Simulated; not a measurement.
Si: energy along a strain

Si, Fmmm, a = 4.864 Å, b = 5.295 Å, c = 9.177 Å. This isn't the element's structure at ambient conditions. The program: LDA, PAW, 420 eV, Γ-centred 14×14×14 mesh on 4 atoms, Gaussian smearing 0.15 eV; no spin polarisation. Cell vectors (Å): 0.000 2.647 4.589; 2.432 0.000 4.589; 2.432 2.647 0.000. The cell is strained by x per cent times the pattern (0 0 0 0 0 1) in the order xx yy zz yz xz xy (engineering shears), with fractional coordinates held. y is the free energy over the start, V0 = 14.772 Å³/atom. Symmetry makes y even in x. Points with a strain past 8.5 % were computed too (2) and aren't used here.

```tsv
x (%)	y (meV/atom)
-5.00	9.62
0.00	0.00
1.25	0.63
2.50	2.49
3.75	?
6.25	14.83
7.50	21.08
```

Question: Fit y = c2 x² + c4 x⁴ to the other rows, get the stiffness along the pattern, and predict the missing energy.

Answer: Least squares on the rows shown. y = 0.39306 x² − 0.00032873 x⁴. The clamped-ion stiffness p·C·p = 2 × 3.931 eV × 160.2 / 14.772 Å³ = 85 GPa, which is C66 in these axes. At x = 3.75 the fit asked for gives 5.46 meV/atom. The run gave 5.50 meV/atom, so the fit is 0.04 meV/atom too low, within twice the rms miss on the fitted rows (0.02 meV/atom).

Cost: 9 runs of about 6.3 core-minutes in all, on Intel Xeon Platinum 8259CL (Skylake/Cascade Lake) (shared hosts).